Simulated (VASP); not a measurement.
# PbTe: convergence, relaxation of the cell

PbTe, P1 (no. 1), 2 atoms in the cell. AM05, relaxation of the cell; PAW potentials Pb_d, Te (PBE set). VASP 6.6.1.

Wanted: cell lengths a, b, c within 0.2 %; volume within 0.4 %.

Cell lengths a, b, c: deviations are given in % of the longest one.

The series start from Relaxations run in a row: 2; Cutoff ENCUT (eV): 350; Force threshold EDIFFG (eV/Å): -0.01; Relaxation method: conjugate gradient, POTIM 0.5; Precision mode: Accurate. Each series keeps the choices made before it, and each single choice may use up half of a tolerance. Times cover all steps of a run.

## Relaxations run in a row

| Relaxations run in a row | Cell lengths a, b, c, largest deviation against the largest value | Volume (Å³/atom) | Time (s) |
|---|---|---|---|
| 1 | 0.14 % | 33.7 | 72 |
| 2 | 0 % | 33.6 | 84 |
| 3 (reference) | 0 % | 33.6 | 98 |

## Cutoff ENCUT (eV)

| Cutoff ENCUT (eV) | Cell lengths a, b, c, largest deviation against the largest value | Volume (Å³/atom) | Time (s) |
|---|---|---|---|
| 200 | 4.1 % | 29.87 | 87 |
| 250 | 0.18 % | 33.75 | 53 |
| 300 | 0.3 % | 33.59 | 77 |
| 350 | 0.22 % | 33.6 | 84 |
| 400 | 0.031 % | 33.78 | 80 |
| 450 | 0.046 % | 33.82 | 86 |
| 500 (reference) | 0 % | 33.8 | 116 |

## Force threshold EDIFFG (eV/Å)

| Force threshold EDIFFG (eV/Å) | Cell lengths a, b, c, largest deviation against the largest value | Volume (Å³/atom) | Time (s) |
|---|---|---|---|
| -0.05 | 0.48 % | 33.8 | 62 |
| -0.02 | 0.32 % | 33.81 | 74 |
| -0.01 | 0.069 % | 33.78 | 80 |
| -0.005 | 0.048 % | 33.79 | 102 |
| -0.002 (reference) | 0 % | 33.77 | 206 |

## Relaxation method

| Relaxation method | Cell lengths a, b, c, largest deviation against the largest value | Volume (Å³/atom) | Time (s) |
|---|---|---|---|
| conjugate gradient, POTIM 0.5 | 0 % | 33.78 | 80 |
| conjugate gradient, POTIM 0.2 | 0.057 % | 33.78 | 148 |
| conjugate gradient, POTIM 1.0 | 0.063 % | 33.79 | 136 |
| quasi-Newton, POTIM 0.5 | 0.065 % | 33.82 | 88 |
| quasi-Newton, POTIM 0.5, at least 5 electronic steps | 0.065 % | 33.82 | 76 |
| velocity quench, POTIM 0.1 | 0.086 % | 33.82 | 102 |

## Precision mode

| Precision mode | Cell lengths a, b, c, largest deviation against the largest value | Volume (Å³/atom) | Time (s) |
|---|---|---|---|
| Accurate | 0 % | 33.78 | 80 |
| Normal | 0.00022 % | 33.78 | 52 |
| High | 0.0013 % | 33.78 | 96 |

## Question

The rows run from the loosest to the tightest (no order: relaxation method, precision mode). For each series: choose the loosest value from which every tighter one stays within half of the tolerance; where there is no order, keep the first row unless others stay within half of the tolerance and take at least 30 % less time, and then take the fastest.

## Answer

- Relaxations run in a row: 2
- Cutoff ENCUT (eV): 400
- Force threshold EDIFFG (eV/Å): -0.01
- Relaxation method: conjugate gradient, POTIM 0.5
- Precision mode: Normal

## All choices together

| Input | Cell lengths a, b, c, largest deviation against the largest value | Volume (Å³/atom) | Time (s) |
|---|---|---|---|
| EDIFF and PREC left to the program (naive) | 0.16 % | 33.65 | 48 |
| chosen settings | 0.057 % | 33.78 | 52 |
| reference settings throughout | 0 % | 33.77 | 384 |

The tolerance is met.

The naive input against the chosen one: 2 runs instead of 3; PREC left to the program instead of Normal; ENCUT 350 instead of 400; EDIFF left to the program instead of 1e-7.

Values of the reference run: Cell lengths a, b, c: 4.571, 4.571, 4.571 Å.

## The input

INCAR.step1:
```
PREC     = Normal         # precision mode
ENCUT    = 400            # plane-wave cutoff, eV
EDIFF    = 1E-7           # SCF threshold, eV
ISMEAR   = 0              # smearing method
SIGMA    = 0.05           # smearing width, eV
LREAL    = F              # projectors in reciprocal space
LASPH    = T              # aspherical terms in the spheres
NELM     = 100            # most SCF steps
ALGO     = Normal         # electronic algorithm
LWAVE    = F              # write WAVECAR
LCHARG   = F              # write CHGCAR
GGA      = AM             # functional
IBRION   = 2              # ionic algorithm
NSW      = 60             # ionic steps
ISIF     = 3              # what is computed and relaxed
EDIFFG   = -0.01          # ionic threshold
POTIM    = 0.5            # step
ISYM     = 0            
KPAR     = 4             
```

INCAR.step3, as INCAR.step1 but for:
```
- IBRION = 2
- NSW = 60
- ISIF = 3
- EDIFFG = -0.01
- POTIM = 0.5
+ NSW = 0
+ ISIF = 2
```

KPOINTS:
```
k-points
0
Gamma
  5 5 5
```

POSCAR.step1:
```
TePb
1.0
   -0.0136000000      3.3504700000      3.3290910000
    3.3039490000      0.0107910000      3.3046990000
    3.2985130000      3.3206420000      0.0162280000
Pb Te
1 1
Direct
   -0.0049540000      0.0043330000      0.0045060000
    0.5049540000      0.4956670000      0.4954940000
```

POSCAR.step3:
```
TePb
1.0
   -0.0022397528      3.2343919706      3.2342430982
    3.2343160460      0.0012833621      3.2307007965
    3.2335452116      3.2302151027      0.0020904627
Pb Te
1 1
Direct
    0.9948941389      0.0044458641      0.0045815395
    0.5051058611      0.4955541359      0.4954184605
```

Commands (each step's output is kept before the next begins):
```
cat potpaw_PBE.64/Pb_d/POTCAR potpaw_PBE.64/Te/POTCAR > POTCAR
cp INCAR.step1 INCAR
cp POSCAR.step1 POSCAR
mpirun -np 4 vasp_std > vasp.out
cp CONTCAR POSCAR
mpirun -np 4 vasp_std > vasp.out
cp CONTCAR POSCAR
cp INCAR.step3 INCAR
cp POSCAR.step3 POSCAR
mpirun -np 4 vasp_std > vasp.out
```

The naive input happens to agree within the tolerance here, in 48 s.

Limits: the start was distorted on purpose (volume up by 6 %, random strain, atoms moved at random), so the space group given is the start's and not the crystal's.

The chosen input took VASP 6.6.1 52 s on 4 cores (Intel Xeon Platinum 8375C @ 2.90GHz (Ice Lake)), a shared host.
